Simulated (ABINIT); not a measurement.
Crystal: ScCd.

```
CELL_PARAMETERS angstrom
3.52626 0.00000 0.00000
0.00000 3.52626 0.00000
0.00000 0.00000 3.52626
ATOMIC_POSITIONS crystal
Cd 0.00000 0.00000 0.00000
Sc 0.50000 0.50000 0.50000
```

The cell comes from a database or a generator and needn't be the stable form of this composition.

* Program: ABINIT 10.8.3 (patched build)
* Task: single point
* Functional: PBE
* Potentials or basis: JTH PAW PBE v2.0
* Cutoff: 599 eV
* k mesh: 8 × 8 × 8
* Occupations: fermi-dirac, width 0.05 eV
* Spin: no spin polarisation

On this cell: pressure -0.5 GPa; largest force zero by symmetry; band gap on the k mesh none (metal or under the smearing width).

The same run follows on a disturbed copy (atoms moved at random, drawn with an rms of 0.05 Å):

```
Cd Sc
1.0
     3.52626    0.00000    0.00000
     0.00000    3.52626    0.00000
     0.00000    0.00000    3.52626
Cd Sc
1 1
Direct
  0.00858 0.00888 0.00529
  0.50204 0.51411 0.50835
```

Task: What changes?

Result: The energy (extrapolated to zero smearing) moves by +0.8 meV/atom; pressure -0.5 GPa; largest force 0.100 eV/Å; band gap on the k mesh none (metal or under the smearing width).

Forces in eV/Å, atoms in the order of the input:
```
Cd  -0.073  0.059  0.034
Sc   0.073 -0.059 -0.034
```

Time and hardware: of two timed runs behind this (PBE single point; inputs of 2 atoms), the shorter took 2.5 min of wall time and the longer 17 min, on one thread of Intel Xeon at 2.7 GHz. Launch command: `abinit run.abi > log 2>&1`. The hosts were shared with other jobs.
